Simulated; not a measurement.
Crystal: NiPt.

```
Pt Ni
1.0
     2.70994    0.00000    0.00000
     0.00000    2.70994    0.00000
     0.00000    0.00000    3.57832
Pt Ni
1 1
Direct
  0.00000 0.00000 0.00000
  0.50000 0.50000 0.50000
```

The cell comes from a database or a generator and needn't be the stable form of this composition.

Base run:

```yaml
Program: an electronic-structure code
Functional: PBE
Potentials_or_basis: all-electron LAPW, scalar-relativistic
Cutoff: 291 eV (chosen from the basis error)
Basis_error_allowed: 0.001 eV/atom
k_mesh: 10 × 10 × 8
Occupations: fermi-dirac, width 0.05 eV
Spin: collinear spin, ferromagnetic start
Starting_moments: "[0.0, 1.0] μB"
```

Its results: pressure 4.8 GPa; net moment 1.11 μB per cell; site moments Pt +0.37; Ni +0.77 μB.

**Question.** The run is repeated on the same cell with these changes: functional from PBE to PBEsol. What comes out?

**Answer.** Pressure -5.4 GPa; net moment 1.10 μB per cell; site moments Pt +0.37; Ni +0.76 μB.

PBEsol binds more tightly than PBE, so the same cell stands under less pressure.

Wall time of the runs with 2 atoms in the input: PBEsol band structure, 2.5 min; PBE band structure, 2.6 min. They ran on 2 threads of Intel Xeon at 2.5 GHz (Skylake/Cascade Lake). This isn't a like-for-like benchmark. The hosts were shared, and the program was a development build.
